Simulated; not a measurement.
# GaHCl2: the band gap up the ladder of functionals

The task here is to estimate one member of a computed series from the others.

The runs shown are made with an electronic-structure code. PAW datasets, plane waves. Calculated at 0 K for a non-magnetic cell.

## Starting point

The cell was relaxed beforehand with r2SCAN+rVV10.

Space group C2/c (No. 15), monoclinic; conventional cell a = 6.145 Å, b = 11.774 Å, c = 9.645 Å, β = 94.3°, 21.75 Å³ an atom. Ga has 1 H at 1.52 Å and 1 Cl at 2.17 Å; H has 1 Ga at 1.52 Å; Cl has 1 Ga at 2.17 Å; Cl has 2 Ga at 2.32–2.34 Å.

The structure in full:

Space group C2/c (No. 15). a = 6.145 Å, b = 11.774 Å, c = 9.645 Å, α = 90.00°, β = 94.29°, γ = 90.00°
```tsv
atom	site	symmetry	x	y	z
Ga	8f	1	0.1993	0.1295	0.0793
H	8f	1	0.3789	0.0547	0.1458
Cl	8f	1	0.8485	0.1097	0.0786
Cl	8f	1	0.2585	0.1803	0.8527
```

Set-up of the first run:

input.yaml reads:

```yaml
crystal:
  lattice:
    - [3.0717081674, -5.8870053473, -0.06283001]
    - [3.0717081674, 5.8870053473, -0.06283001]
    - [-0.524958963, 0.0, 9.6310171618]
  atoms:
    - { symbol: Ga, position: [0.0697903978, 0.3288126619, 0.5792749113] }
    - { symbol: Ga, position: [0.6711873381, 0.9302096022, 0.9207250887] }
    - { symbol: Ga, position: [0.9302096022, 0.6711873381, 0.4207250887] }
    - { symbol: Ga, position: [0.3288126619, 0.0697903978, 0.0792749113] }
    - { symbol: H, position: [0.3242911335, 0.4336062584, 0.6458389041] }
    - { symbol: H, position: [0.5663937416, 0.6757088665, 0.8541610959] }
    - { symbol: H, position: [0.6757088665, 0.5663937416, 0.3541610959] }
    - { symbol: H, position: [0.4336062584, 0.3242911335, 0.1458389041] }
    - { symbol: Cl, position: [0.7388259421, 0.9581309515, 0.5785643971] }
    - { symbol: Cl, position: [0.0418690485, 0.2611740579, 0.9214356029] }
    - { symbol: Cl, position: [0.2611740579, 0.0418690485, 0.4214356029] }
    - { symbol: Cl, position: [0.9581309515, 0.7388259421, 0.0785643971] }
    - { symbol: Cl, position: [0.078203697, 0.4388244227, 0.352744004] }
    - { symbol: Cl, position: [0.5611755773, 0.921796303, 0.147255996] }
    - { symbol: Cl, position: [0.921796303, 0.5611755773, 0.647255996] }
    - { symbol: Cl, position: [0.4388244227, 0.078203697, 0.852744004] }
kpoints:
  mp_grid: { grid: [6, 6, 4] }
  band_path:
    path:
      - [[0.0, 0.0, 0.0], [-0.5, 0.5, -4.040128351919e-18], [-0.5, 0.5, 0.5], [8.406719438042e-20, 2.980505074223e-19, 0.5], [0.0, 0.0, 0.0]]
      - [[-0.5, -5.319929970869e-17, 0.5], [0.0, 0.0, 0.0], [-0.5, -4.390122463381e-17, 7.889805157635e-17]]
    npoints: 10
hamiltonian:
  xc: pbe
scf:
  occupations: { method: fermi_dirac, width: 0.02 }
  n_extra_bands: 8
output:
  forces: true
  stress: true
  eigenvalues: true
```

Among the steps run: Band structure with PBE; Single point with r2SCAN; Single point with HSE06; PBE+SOC; PBE0 at the same geometry.

One table of the session follows, with a row left open; its other results are not shown here.

```
  level  gap (eV)
    PBE      4.76
 r2SCAN      5.30
  HSE06      6.20
PBE+SOC         ?
   PBE0      6.94
```

Q: Estimate the row for PBE+SOC from the others.

**Answer.** gap (eV): 4.74. In the column «gap (eV)» it is the lowest.

Meshes: PBE 6×6×4, r2SCAN 6×6×4, HSE06 4×4×2, PBE+SOC 6×6×4, PBE0 4×4×2

What this shows: The gap runs from 4.74 eV (PBE+SOC) to 6.94 eV (PBE0). Against HSE06, PBE is short by 1.44 eV, at 77 % of it, and r2SCAN 86 %. PBE0 lies 0.75 eV above HSE06, which differs from it by screening the long-range exchange.

Caveats from the session: Warnings in the runs' records: stress scf threshold loose, stress exchange threshold loose.

Run times: 5 timed runs behind this (inputs of 16 atoms) took 8.3 s to 2.2 min of wall time each (median 36 s), on one NVIDIA H100 GPU, with 2 threads of AMD EPYC 7R13 (Zen 3). Among them: PBE band structure, 8.3 s; r2SCAN single point, 8.9 s; HSE06 single point, 2 min; PBE0 single point, 2.2 min. This isn't a like-for-like benchmark. The hosts were shared, and the program was a development build.
